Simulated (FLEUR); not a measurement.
Here is a FLEUR MaX-R8.1 (patched build s14) calculation.

inp.xml

```xml
<?xml version="1.0" encoding="UTF-8" standalone="no"?>
<fleurInput fleurInputVersion="0.39">
   <comment>
      TiS                                                                                                 
   </comment>
   <calculationSetup>
      <cutoffs Kmax="3.94" Gmax="12.2" GmaxXC="12.2" numbands="0"/>
      <scfLoop itmax="100" minDistance="0.0002" maxIterBroyd="50" imix="Anderson" alpha="0.05" precondParam="0.0" spinf="2.0"/>
      <coreElectrons ctail="T" frcor="F" kcrel="0" coretail_lmax="0"/>
      <xcFunctional name="Rpbe" relativisticCorrections="F"/>
      <magnetism jspins="1"/>
      <soc l_soc="F" theta="0.0" phi="0.0" spav="F"/>
      <expertModes spex="0" secvar="F"/>
      <geometryOptimization l_f="T" forcealpha="1.0" forcemix="BFGS" epsdisp="0.0005" epsforce="0.0005"/>
      <ldaU l_linMix="F" mixParam="0.05" spinf="1.0"/>
   </calculationSetup>
   <cell>
      <bzIntegration valenceElectrons="18.0" mode="hist" fermiSmearingEnergy="0.00367493">
         <kPointListSelection listName="default-1"/>
         <!-- k-points included here -->
         <xi:include xmlns:xi="http://www.w3.org/2001/XInclude" href="kpts.xml"> </xi:include>
      </bzIntegration>
      <!-- symmetry operations included here -->
      <xi:include xmlns:xi="http://www.w3.org/2001/XInclude" href="sym.xml"> </xi:include>
      <bulkLattice scale="1.0">
         <bravaisMatrix>
            <row-1>    6.1740579793303478     0.0000000000000000     0.0000000000000000</row-1>
            <row-2>   -3.0870289897596601     5.3468910545735184     0.0000000000000000</row-2>
            <row-3>    0.0000000000000000     0.0000000000000000     6.0793663137277987</row-3>
         </bravaisMatrix>
      </bulkLattice>
   </cell>
   <atomSpecies>
      <species name="Titanium (Ti)" element="Ti" atomicNumber="22">
         <mtSphere radius="2.31" gridPoints="763" logIncrement="0.016"/>
         <atomicCutoffs lmax="9" lnonsphr="7"/>
         <electronConfig flipSpins="F">
            <coreConfig>(1s1/2) (2s1/2) (2p1/2) (2p3/2)</coreConfig>
            <valenceConfig>(3s1/2) (3p1/2) (3p3/2) (4s1/2) (3d3/2) (3d5/2)</valenceConfig>
            <stateOccupation state="(3d3/2)" spinUp="0.400000" spinDown="0.400000"/>
            <stateOccupation state="(3d5/2)" spinUp="0.600000" spinDown="0.600000"/>
         </electronConfig>
         <energyParameters s="4" p="4" d="3" f="4"/>
         <ldaU l="2" U="5" J="0.0" l_amf="F"/>
         <lo type="SCLO" l="0" n="3" eDeriv="0"/>
         <lo type="SCLO" l="1" n="3" eDeriv="0"/>
         <lo type="SCLO" l="1" n="3" eDeriv="1"/>
         <lo type="SCLO" l="3" n="4" eDeriv="2"/>
      </species>
      <species name="Sulfur (S)" element="S" atomicNumber="16">
         <mtSphere radius="2.03" gridPoints="671" logIncrement="0.017"/>
         <atomicCutoffs lmax="8" lnonsphr="6"/>
         <electronConfig flipSpins="F">
            <coreConfig>(1s1/2) (2s1/2) (2p1/2) (2p3/2)</coreConfig>
            <valenceConfig>(3s1/2) (3p1/2) (3p3/2)</valenceConfig>
            <stateOccupation state="(3p1/2)" spinUp="0.666667" spinDown="0.666667"/>
            <stateOccupation state="(3p3/2)" spinUp="1.333333" spinDown="1.333333"/>
         </electronConfig>
         <energyParameters s="3" p="3" d="3" f="4"/>
         <lo type="SCLO" l="0" n="3" eDeriv="2"/>
         <lo type="SCLO" l="1" n="3" eDeriv="2"/>
         <lo type="SCLO" l="2" n="3" eDeriv="2"/>
         <lo type="SCLO" l="3" n="4" eDeriv="2"/>
      </species>
   </atomSpecies>
   <atomGroups>
      <atomGroup species="Titanium (Ti)">
         <relPos label="                   1">-1.000/3.000 1.000/3.000 .0000000000</relPos>
         <force calculate="T" relaxXYZ="TTT"/>
      </atomGroup>
      <atomGroup species="Sulfur (S)">
         <relPos label="                   2">.0000000000 .0000000000 1.000/2.000</relPos>
         <force calculate="T" relaxXYZ="TTT"/>
      </atomGroup>
   </atomGroups>
   <output dos="F" band="F" slice="F">
      <checks vchk="F" cdinf="F"/>
      <bandDOS minEnergy="-.5*Htr" maxEnergy="0.5*Htr" sigma="0.015" storeEVData="T"/>
      <vacuumDOS vacdos="F" integ="F" star="F" nstars="0" locx1="0.0" locy1="0.0" locx2="0.0" locy2="0.0" nstm="0" tworkf="0.0"/>
      <unfoldingBand unfoldBand="F" supercellX="1" supercellY="1" supercellZ="1"/>
      <plotting iplot="0" polar="F">
         <plot TwoD="T" vec1="  1.0  0.0  0.0" vec2="  0.0  1.0  0.0" vec3="  0.0  0.0  1.0" zero="  0.0  0.0  0.0" file="plot"/>
      </plotting>
      <chargeDensitySlicing numkpt="0" minEigenval="0.0" maxEigenval="0.0" nnne="0" pallst="F"/>
      <specialOutput eonly="F"/>
      <magneticCircularDichroism mcd="F" energyLo="-10.0" energyUp="0.0"/>
   </output>
  <!-- We include the file relax.xml here to enable relaxations (see documentation) -->
  <xi:include xmlns:xi="http://www.w3.org/2001/XInclude" href="relax.xml"> <xi:fallback/> </xi:include>
</fleurInput>
```

File crystal.txt:

```
TiS
&input cartesian=F /
3.2671707815  0.0000000000  0.0000000000
-1.6335853908  2.8294528953  0.0000000000
0.0000000000  0.0000000000  3.2170621100
1.8897261246
1.0 1.0 1.0

2
22 0.6666666667  0.3333333333  0.0000000000
16 0.0000000000  0.0000000000  0.5000000000

&kpt div1=5 div2=5 div3=4 gamma=T /
```

Potentials or basis: all-electron, FLAPW.

Command:

```bash
$ inpgen -f crystal.txt -profile fastHighL
$ # inp.xml edited to the form shown
$ fleur   # started 1 times, once a step
```

Task: Predict the band gap on the k mesh.

Result: None (metal or under the smearing width).

Core levels (eV from the Fermi level):
```csv
atom,levels
1 Ti,"1s1/2 -4864.9, 2s1/2 -533.3, 2p1/2 -444.0, 2p3/2 -438.3"
2 S,"1s1/2 -2400.6, 2s1/2 -206.6, 2p1/2 -151.8, 2p3/2 -150.6"
```

Caveat: the k mesh is coarse (spacing up to 0.49 Å⁻¹), so the values aren't converged; the relaxation stopped at its first step, so nothing moved; U without spin polarisation on a metal has little footing.

Cost: the RPBE+U relaxation behind this (2 atoms in its input) took 16 s of wall time on one thread of AMD EPYC 9R14 (Zen 4). Command: `inpgen -f crystal.txt -profile fastHighL; fleur (run 1 times, once a step)`. The host was shared, so the time is rough.
